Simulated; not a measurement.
# HgTe (Coloradoite) (F-43m): a series of runs, part 2 of 2

The steps go on from the part before.

## 4. Single point, PBEsol+D3(BJ), 31.22 Å³/atom (volume scaled by 0.94)

input.yaml reads:

```yaml
crystal:
  lattice:
    - [0.0, 3.1488795465, 3.1488795465]
    - [3.1488795465, 0.0, 3.1488795465]
    - [3.1488795465, 3.1488795465, 0.0]
  atoms:
    - { symbol: Hg, position: [0.0, 0.0, 0.0] }
    - { symbol: Te, position: [0.75, 0.75, 0.75] }
hamiltonian:
  xc: pbesol
  pseudopotentials: { kind: paw }
  dispersion: d3bj
kpoints:
  mp_grid: { grid: [7, 7, 7] }
scf:
  occupations: { method: fermi_dirac, width: 0.05 }
output:
  forces: true
  stress: true
  eigenvalues: true
```

Potentials or basis: built-in PAW.

Launch:

```sh
> dft run input.yaml --threads 2 --pin off --max-ram 5120MiB --backend cpu --events-out ev --progress --plain --runs-dir out
```

Output:

```text
Warning: RAYON_NUM_THREADS=2 ignored (pool sized by the plan → 2); use --threads N
Engine: dft, x86_64-unknown-linux-gnu
Pseudopotentials: kind: paw
Pseudopotential: Hg, paw, valence charge 20, recommended cutoff 420 eV (normal), Hg.paw
Pseudopotential: Te, paw, valence charge 16, recommended cutoff 420 eV (normal), Te.paw
Functional definition: PBEsol
  exchange = pbesol_x
  correlation = pbesol_c
Crystal: 2 atoms, lattice volume = 62.445 Å³
Basis set: ecut = 420 eV, 1243 PW (Γ), exchange–correlation on 60×60×60 points (8 copies of the dense FFT grid, shifted against one another)
Bands: 22, of which v1, the nominal top of the filled ones, is band 18 counted from 1 (17 counted from 0)
Symmetry: 24 space group operations
Space group: F-43m (ITA 216), of the structure as read, at distance tolerance 4.0e-5 Å
k-points: 20 of 343 (time reversal used)
Non-local potential: Hg, projectors of the file, l = 0: 3, l = 1: 2, l = 2: 2, l = 3: 1
Non-local potential: Te, projectors of the file, l = 0: 2, l = 1: 2, l = 2: 2, l = 3: 2
PAW form: soft (Blöchl's): semilocal exchange-correlation on the pseudo side does not see the compensation charge
PAW frozen core: Hg, regenerated for the run's functional, and the local potential with it (the file was generated under x = pbe(κ = 0.804, μ = 0.2195149727645171), c = pbe(β = 0.06672455060314922))
PAW frozen core: Te, regenerated for the run's functional, and the local potential with it (the file was generated under x = pbe(κ = 0.804, μ = 0.2195149727645171), c = pbe(β = 0.06672455060314922))
PAW one-centre angular grid: Hg, 590 points (default); XC on 64 Gauss nodes
PAW one-centre angular grid: Te, 590 points (default); XC on 64 Gauss nodes
Initial density: superposition of atomic densities (neutral atoms: chi_scale 0, normalization atom), corrected by the library's trained network
Initial wavefunctions: pseudopotential atomic-orbital guess
Functional: x = pbesol(κ = 0.804, μ = 0.12345679012345678), c = pbesol(β = 0.046)
SCF iter   1: F=—  HF=-20570.478989 eV  |F-HF|=—  |Δ(HF+E_count)|=         —  Δρ=2.75e-3  dr2=6.87e-3  ethr=1.77e-3  ⟨swp⟩=6.0  Hψ=2097  notcnv=0
preconditioner: auto → none  [insulator: Δε(μ)=0.638 eV  Ē_g=10.925 eV  σ=0.050 eV  W_gap=0.68  n_scr=14 (ndim 8)  ℏωp=19.9 eV  f_vac=0.163  D(μ)=0.08/eV (n_scr^D=0)  ε∞_Penn≈4.3]
SCF iter   2: F=—  HF=-20570.476710 eV  |F-HF|=—  |Δ(HF+E_count)|=   2.28e-3  Δρ=8.67e-4  dr2=2.73e-4  ethr=1.91e-5  ⟨swp⟩=3.0  Hψ=992  notcnv=0
SCF iter   3: F=—  HF=-20570.476875 eV  |F-HF|=—  |Δ(HF+E_count)|=   1.66e-4  Δρ=3.77e-4  dr2=4.99e-5  ethr=7.58e-7  ⟨swp⟩=2.0  Hψ=481  notcnv=0
SCF iter   4: F=—  HF=-20570.476936 eV  |F-HF|=—  |Δ(HF+E_count)|=   6.05e-5  Δρ=5.45e-5  dr2=2.46e-6  ethr=1.39e-7  ⟨swp⟩=2.0  Hψ=621  notcnv=0
SCF iter   5: F=—  HF=-20570.476935 eV  |F-HF|=—  |Δ(HF+E_count)|=   4.75e-7  Δρ=1.76e-5  dr2=1.87e-7  ethr=6.84e-9  ⟨swp⟩=2.3  Hψ=665  notcnv=0
SCF iter   6: F=-20570.476935 eV  HF=-20570.476935 eV  |F-HF|=4.97e-9  |Δ(HF+E_count)|=   9.43e-8  Δρ=3.17e-6  dr2=3.78e-9  ethr=2.78e-10  ⟨swp⟩=6.2  Hψ=1891  notcnv=0
SCF 1 converged in 6 iterations: F = -20570.476935 eV  dr2 = 3.78e-9
SCF converged after 6 iterations
Free energy (F): -20570.476935 eV
Harris-Foulkes:  -20570.476935 eV  (|F-HF|=4.97e-9)
Internal energy: -20570.476305 eV  (E = F + TS)
E sigma→0 (E₀):  -20570.476620 eV
Entropy (-TS):   -0.000630 eV (-0.315 meV/atom)
Fermi energy:    9.951094 eV
--- Per-component energies (eV) ---
  E_band       = -741.171400
  E_kinetic    = 786.825082
  E_local      = -4637.542552  (includes V_loc(G=0)·N_el)
  E_nonlocal   = -231.920898
  E_hartree    = 2265.960970
  E_xc         = -343.312458
  E_vxc        = -367.233841  (∫ρ·V_xc dr)
  E_paw        = -14385.195353  (= ΣΔE_a)
  E_vpaw       = -823.225177  (= ΣTr[D̂ρ^β])
  E_aug_tail   = 0.000700  (compensation charges beyond the density's cutoff)
  E_ewald      = -4025.228181
  E_disp       = -0.767080  (pairwise vdW)
  E_core_change = 0.703466  (= ΣΔE_core)
  E_smearing   = -0.000630  (= −TS)
  E_closure    = -0.000000  (closes the sum)
  Σ components = -20570.476935   (vs F -20570.476935, Δ=0.00e0)
--- Forces (eV/Å), atoms counted from 1 ---
  atom   1  Hg    -0.00000000    -0.00000000    -0.00000000
  atom   2  Te     0.00000000    -0.00000000     0.00000000
  max |Σ_I F_I| component: 7.86e-17 eV/Å
--- Stress (GPa, compression-positive) ---
        3.484257      -0.000000      -0.000000
       -0.000000       3.484257       0.000000
       -0.000000       0.000000       3.484257
  P = ⅓ Tr σ = 3.4843 GPa (34.843 kbar)
--- Band table (eV; the first three rows and the last of 20) ---
  k-point 0: bands = ["-105.4025", "-53.8052", "-53.8052", "-53.8052", "-27.0307", "-27.0307", "-27.0307", "-27.0184", "-27.0184", "-2.7156", "2.0746", "2.0746", "2.0746", "2.7101", "2.7101", "9.3027", "9.9135", "9.9135", "9.9135", "13.9598", "13.9598", "13.9598"]
  k-point 1: bands = ["-105.4025", "-53.8053", "-53.8052", "-53.8052", "-27.0309", "-27.0307", "-27.0307", "-27.0184", "-27.0184", "-2.5985", "2.1073", "2.1073", "2.1091", "2.7065", "2.7065", "7.7760", "9.6465", "9.6465", "10.6918", "13.9491", "14.2915", "14.2915"]
  k-point 2: bands = ["-105.4025", "-53.8054", "-53.8053", "-53.8053", "-27.0312", "-27.0305", "-27.0305", "-27.0183", "-27.0183", "-2.3177", "2.1735", "2.1735", "2.3011", "2.7107", "2.7107", "5.8412", "9.1454", "9.1454", "10.7252", "14.7475", "14.7475", "15.1930"]
  k-point 19: bands = ["-105.4025", "-53.8054", "-53.8054", "-53.8053", "-27.0314", "-27.0308", "-27.0301", "-27.0183", "-27.0179", "-1.8165", "2.3064", "2.3892", "2.6225", "2.6862", "3.3609", "3.9751", "6.5833", "7.4075", "12.8045", "14.2403", "15.5315", "16.3615"]
```

It took 1.2 s on 2 threads of Intel Xeon at 2.60GHz (Ice Lake), shared host; peak memory 0.4 GiB.

What came out:

- Free energy: -20570.4769 eV
- Pressure: 3.5 GPa
- Band gap on the k mesh: none (metal or under the smearing width)

Caveat: pairwise dispersion overbinds metals, which lowers pressure and volume; the PAW data sets come from PBE, with cores solved anew for the run's functional, which leaves a small shift of forces and pressure.

## 5. Single point, PBEsol+D3(BJ), 31.89 Å³/atom (volume scaled by 0.96)

input.yaml: that of step 4 with these lines changed.

```diff
@@ -2,5 +2,5 @@
   lattice:
-    - [0.0, 3.1488795465, 3.1488795465]
-    - [3.1488795465, 0.0, 3.1488795465]
-    - [3.1488795465, 3.1488795465, 0.0]
+    - [0.0, 3.1710554852, 3.1710554852]
+    - [3.1710554852, 0.0, 3.1710554852]
+    - [3.1710554852, 3.1710554852, 0.0]
   atoms:
```

Launch:

```sh
> dft run input.yaml --threads 2 --pin off --max-ram 5120MiB --backend cpu --events-out ev --progress --plain --runs-dir out
```

Wall time 1.4 s (2 threads of Intel Xeon at 2.60GHz (Ice Lake), shared host); peak memory 0.4 GiB.

The run converged. Its results:

```
Free energy            : -20570.5004 eV
Pressure               : 2.2 GPa
Band gap on the k mesh : none (metal or under the smearing width)
```

Caveat: pairwise dispersion overbinds metals, which lowers pressure and volume; the PAW data sets come from PBE, with cores solved anew for the run's functional, which leaves a small shift of forces and pressure.

## 6. Single point, PBEsol+D3(BJ), 32.55 Å³/atom (volume scaled by 0.98)

input.yaml: that of step 5 with these lines changed.

```diff
@@ -2,5 +2,5 @@
   lattice:
-    - [0.0, 3.1710554852, 3.1710554852]
-    - [3.1710554852, 0.0, 3.1710554852]
-    - [3.1710554852, 3.1710554852, 0.0]
+    - [0.0, 3.1929255244, 3.1929255244]
+    - [3.1929255244, 0.0, 3.1929255244]
+    - [3.1929255244, 3.1929255244, 0.0]
   atoms:
```

Potentials or basis: built-in PAW.

Launch:

```sh
> dft run input.yaml --threads 2 --pin off --max-ram 5120MiB --backend cpu --events-out ev --progress --plain --runs-dir out
```

Wall time 1.6 s (2 threads of Intel Xeon at 2.60GHz (Ice Lake), shared host); peak memory 0.4 GiB.

It converged, with:

```
Free energy            : -20570.5137 eV
Pressure               : 1.0 GPa
Band gap on the k mesh : none (metal or under the smearing width)
```

Caveat: pairwise dispersion overbinds metals, which lowers pressure and volume; the PAW data sets come from PBE, with cores solved anew for the run's functional, which leaves a small shift of forces and pressure.

## 7. Single point, PBEsol+D3(BJ), 33.22 Å³/atom

input.yaml: that of step 6 with these lines changed.

```diff
@@ -2,5 +2,5 @@
   lattice:
-    - [0.0, 3.1929255244, 3.1929255244]
-    - [3.1929255244, 0.0, 3.1929255244]
-    - [3.1929255244, 3.1929255244, 0.0]
+    - [0.0, 3.2145, 3.2145]
+    - [3.2145, 0.0, 3.2145]
+    - [3.2145, 3.2145, 0.0]
   atoms:
```

Launch:

```sh
> dft run input.yaml --threads 2 --pin off --max-ram 5120MiB --backend cpu --events-out ev --progress --plain --runs-dir out
```

Run time: 1.4 s. Hardware: 2 threads of Intel Xeon at 2.60GHz (Ice Lake), shared host; peak memory 0.41 GiB.

The run converged. Its results:

* Free energy: -20570.5180 eV
* Pressure: 0.0 GPa
* Band gap on the k mesh: none (metal or under the smearing width)

Caveat: pairwise dispersion overbinds metals, which lowers pressure and volume; the PAW data sets come from PBE, with cores solved anew for the run's functional, which leaves a small shift of forces and pressure.

## 8. Single point, PBEsol+D3(BJ), 33.88 Å³/atom (volume scaled by 1.02)

input.yaml: that of step 7 with these lines changed.

```diff
@@ -2,5 +2,5 @@
   lattice:
-    - [0.0, 3.2145, 3.2145]
-    - [3.2145, 0.0, 3.2145]
-    - [3.2145, 3.2145, 0.0]
+    - [0.0, 3.2357886999, 3.2357886999]
+    - [3.2357886999, 0.0, 3.2357886999]
+    - [3.2357886999, 3.2357886999, 0.0]
   atoms:
@@ -20 +20,5 @@
   eigenvalues: true
+  write_density: true
+  write_potential: true
+  elf: true
+  volumetric_format: npy
```

Launch:

```sh
> dft run input.yaml --threads 2 --pin off --max-ram 5120MiB --backend cpu --events-out ev --progress --plain --runs-dir out
```

It took 1.8 s on 2 threads of Intel Xeon at 2.60GHz (Ice Lake), shared host; peak memory 0.39 GiB.

The run converged. Its results:

- Free energy: -20570.5144 eV
- Pressure: -0.9 GPa
- Band gap on the k mesh: none (metal or under the smearing width)

Caveat: pairwise dispersion overbinds metals, which lowers pressure and volume; the PAW data sets come from PBE, with cores solved anew for the run's functional, which leaves a small shift of forces and pressure.

## 9. Single point, PBEsol+D3(BJ), 34.54 Å³/atom (volume scaled by 1.04)

input.yaml reads:

```yaml
crystal:
  lattice:
    - [0.0, 3.2568009036, 3.2568009036]
    - [3.2568009036, 0.0, 3.2568009036]
    - [3.2568009036, 3.2568009036, 0.0]
  atoms:
    - { symbol: Hg, position: [0.0, 0.0, 0.0] }
    - { symbol: Te, position: [0.75, 0.75, 0.75] }
hamiltonian:
  xc: pbesol
  pseudopotentials: { kind: paw }
  dispersion: d3bj
kpoints:
  mp_grid: { grid: [7, 7, 7] }
scf:
  occupations: { method: fermi_dirac, width: 0.05 }
output:
  forces: true
  stress: true
  eigenvalues: true
```

Potentials or basis: built-in PAW.

Launch:

```sh
> dft run input.yaml --threads 2 --pin off --max-ram 5120MiB --backend cpu --events-out ev --progress --plain --runs-dir out
```

It took 1.6 s on 2 threads of Intel Xeon at 2.60GHz (Ice Lake), shared host; peak memory 0.41 GiB.

Results (log left out):

```yaml
Free_energy: -20570.5038 eV
Pressure: -1.7 GPa
Band_gap_on_the_k_mesh: none (metal or under the smearing width)
```

Caveat: pairwise dispersion overbinds metals, which lowers pressure and volume; the PAW data sets come from PBE, with cores solved anew for the run's functional, which leaves a small shift of forces and pressure.

## 10. Single point, PBEsol+D3(BJ), 35.21 Å³/atom (volume scaled by 1.06)

input.yaml: that of step 9 with these lines changed.

```diff
@@ -2,5 +2,5 @@
   lattice:
-    - [0.0, 3.2568009036, 3.2568009036]
-    - [3.2568009036, 0.0, 3.2568009036]
-    - [3.2568009036, 3.2568009036, 0.0]
+    - [0.0, 3.2775454177, 3.2775454177]
+    - [3.2775454177, 0.0, 3.2775454177]
+    - [3.2775454177, 3.2775454177, 0.0]
   atoms:
```

Launch:

```sh
> dft run input.yaml --threads 2 --pin off --max-ram 5120MiB --backend cpu --events-out ev --progress --plain --runs-dir out
```

Wall time 1.6 s (2 threads of Intel Xeon at 2.60GHz (Ice Lake), shared host); peak memory 0.42 GiB.

Results (log left out):

```
Free energy            : -20570.4870 eV
Pressure               : -2.4 GPa
Band gap on the k mesh : none (metal or under the smearing width)
```

Caveat: pairwise dispersion overbinds metals, which lowers pressure and volume; the PAW data sets come from PBE, with cores solved anew for the run's functional, which leaves a small shift of forces and pressure.

## 11. Equation of state, PBEsol+D3(BJ)

This step only gathers the single runs of the series.

Results:

```
Equilibrium volume                      : 33.23 Å³/atom
Bulk modulus                            : 48 GPa
Pressure derivative of the bulk modulus : 5.1
```

Energy against volume, from the lowest point:
| volume (Å³/atom) | energy (meV/atom) |
| --- | --- |
| 31.223 | 20.53 |
| 31.887 | 8.82 |
| 32.551 | 2.16 |
| 33.215 | 0.00 |
| 33.880 | 1.79 |
| 34.544 | 7.08 |
| 35.208 | 15.48 |

## 12. The runs side by side

```csv
task,level,spin,k mesh,atoms under strain,points for each segment of the path,gap on the mesh (eV),pressure (GPa)
elastic constants,LDA,off,6 × 6 × 6,relaxed,-,none,0.2
band structure,PBE,"SOC, no magnetisation",7 × 7 × 7,-,14,none,4.1
equation of state,PBEsol+D3(BJ),off,7 × 7 × 7,-,-,-,-
```

Alike in all rows: potentials or basis built-in PAW; cell as given; cutoff (eV) 420; smearing fermi-dirac 0.05 eV.

Caveats: elastic constants of metals need much finer meshes, so these are rough (some runs); the PAW data sets come from PBE, with cores solved anew for the run's functional, which leaves a small shift of forces and pressure (some runs).

Total energies depend on the potentials used, so only differences within one code and one set of settings carry meaning.

## 13. Against experiment

Step 11. Measured bulk modulus of HgTe: 43 GPa (a printed reference work, monograph). This calculation gives 48 GPa (+10.7 %). The fit is for a static lattice scaled at fixed shape and fixed fractional positions.
